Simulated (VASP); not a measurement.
NdSb:

```
Nd Sb
1.0
     0.00000    3.16900    3.16900
     3.16900    0.00000    3.16900
     3.16900    3.16900    0.00000
Nd Sb
1 1
Direct
  0.00000 0.00000 0.00000
  0.50000 0.50000 0.50000
```

```yaml
Program: VASP 6.6.1
Task: relaxation of cell and atoms
Functional: PBE
Potentials_or_basis: VASP PAW PBE potentials, release 64 (Nd_3, Sb), 4f in core
Cutoff: 680 eV
k_mesh: 7 × 7 × 7
Occupations: fermi-dirac, width 0.05 eV
Spin: collinear spin, ferromagnetic start
Starting_moments: "[3.0, 0.0] μB"
```

At the start: pressure 1.7 GPa; volume 31.82 Å³/atom.

Question: Where does the relaxation end?

Answer: Over 3 steps the energy falls by 4.7 meV/atom and the volume is 32.75 Å³/atom (+2.9 %); space group Fm-3m (No. 225, to 0.05 Å); moment 0.00 μB per cell.

Step by step:
| step | energy change (eV) | largest force (eV/Å) | pressure (GPa) | volume (Å³) |
| --- | --- | --- | --- | --- |
| 1 | 0.0000 | 0.0000 | 1.68 | 63.65 |
| 2 | -0.0053 | 0.0000 | -1.03 | 66.78 |
| 3 | -0.0095 | 0.0000 | 0.00 | 65.50 |

Final structure:
```cif
data_structure
_symmetry_space_group_name_H-M 'P 1'
_symmetry_Int_Tables_number 1
_cell_length_a 4.5247
_cell_length_b 4.5247
_cell_length_c 4.5247
_cell_angle_alpha 60.000
_cell_angle_beta 60.000
_cell_angle_gamma 60.000
_cell_volume 65.50
loop_
_atom_site_label
_atom_site_type_symbol
_atom_site_fract_x
_atom_site_fract_y
_atom_site_fract_z
_atom_site_occupancy
Nd1 Nd 0.00000 0.00000 0.00000 1
Sb1 Sb 0.50000 0.50000 0.50000 1
```

Caveat: the magnetic or orbital state may not be the lowest.

Time and hardware: the PBE cell relaxation behind this (2 atoms in its input) took 2.2 min of wall time on one MPI rank of Intel Xeon 6975P-C (Granite Rapids). The command was `mpirun -np 1 vasp_std > vasp.out`. The host was shared with other jobs.
